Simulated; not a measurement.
A crystal relaxed with r2SCAN in a plane-wave code has space group Fm-3m (No. 225) and a = 9.215 Å.

| atom | site | x | y | z |
| --- | --- | --- | --- | --- |
| Cs | 8c | 0.2500 | 0.2500 | 0.7500 |
| Cs | 4b | 0.5000 | 0.0000 | 0.0000 |
| Xx | 4a | 0.0000 | 0.0000 | 0.0000 |

The r2SCAN gap is indirect, 1.28 eV (X to Γ), below the direct gap of 1.51 eV at X. HSE06 gives an indirect gap of 1.32 eV, from X to Γ; the least direct gap is 1.73 eV at Γ. The PBE gap is indirect, 0.75 eV (X to Γ), below the direct gap of 1.15 eV at Γ. Meshes: r2SCAN 6×6×6, HSE06 4×4×4, PBE 6×6×6. r2SCAN's ε∞ is 6.6 in all directions.

Q: Which element is Xx?
A. N
B. Bi
C. V
D. Sb

A: D. Xx is Sb: Cs3Sb (Fm-3m) from a database structure. Cs has 4 Cs at 3.99 Å and 4 Sb at 3.99 Å; Cs has 8 Cs at 3.99 Å; Sb has 8 Cs at 3.99 Å.

Calculated for a static, non-magnetic cell.

No spin-orbit coupling is included; it can move band edges with weight on the heavy atoms by tenths of an eV.

The meshes of the hybrids are coarse, so their gaps aren't converged to the digits shown.

Timing: 8 timed runs behind this (inputs of 4 atoms) took 2.6 s to 2.4 min of wall time each (median 9.1 s), on 2 threads of Intel Xeon Platinum 8488C (Sapphire Rapids). Among them: PBE band structure, 4.6 s; HSE06 single point, 2.4 min. Each time covers all that its run computed. The hosts were shared with other jobs. The program was a development build.
